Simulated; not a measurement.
CsCl: what symmetry allows forces and stress to be

```
CELL_PARAMETERS angstrom
0.00000 3.51000 3.51000
3.51000 0.00000 3.51000
3.51000 3.51000 0.00000
ATOMIC_POSITIONS crystal
Cs 0.00000 0.00000 0.00000
Cl 0.52137 0.52137 0.47863
```

These are results of DFT PBE, scalar-relativistic, plane waves, PAW, not measurements.

Plane waves to 420 eV, a k mesh through Γ of 6×6×6 on the computed 2-atom cell and Gaussian smearing (0.02 eV); no spin polarisation.

This distorted cell has space group I4mm, with 8 operations.

Problem. Without a calculation: in which directions can each atom feel a force?

Solution. A force must be left unchanged by every operation that keeps its atom in place, so it lies in the space that those operations leave fixed. Atoms that the group maps onto each other feel forces of one size.
| atom | site symmetry | operations at the site | equivalent to atom | allowed force (Cartesian) |
| --- | --- | --- | --- | --- |
| Cs1 | 4mm | 8 | 1 | along (0.00, 0.00, 1.00) |
| Cl2 | 4mm | 8 | 2 | along (0.00, 0.00, 1.00) |

That leaves 2 independent force components of 6, tied by 1 condition that the forces sum to zero, so 1 remains. A relaxation in this cell that keeps the symmetry moves the atoms in these directions alone.

Problem. And the stress tensor?

Solution. It must be invariant under the point group, which leaves 2 independent components: yz, xz, xy vanish; xx = yy.

Problem. Do the computed values obey this?

Solution. Yes. Forces (eV/Å):
```
Cs1  0.000  0.000  0.141
Cl2  0.000  0.000 -0.141
```

Stress (GPa, compression positive, xx yy zz yz xz xy): 0.30 0.30 0.61 0.00 0.00 0.00. The program imposes the same operations on density, forces and stress, so this confirms the analysis and is no independent test of the calculation.

This rock-salt form isn't the usual stable structure of the compound.

Run time: the PBE single point behind this (2 atoms in its input) took 1.9 s (wall time) on one thread (processor not recorded). Launch command: `dft run input.yaml --threads 1 --pin off --max-ram 1331MiB --backend cpu --events-out ev --progress --plain --runs-dir out`. The program was a development build.
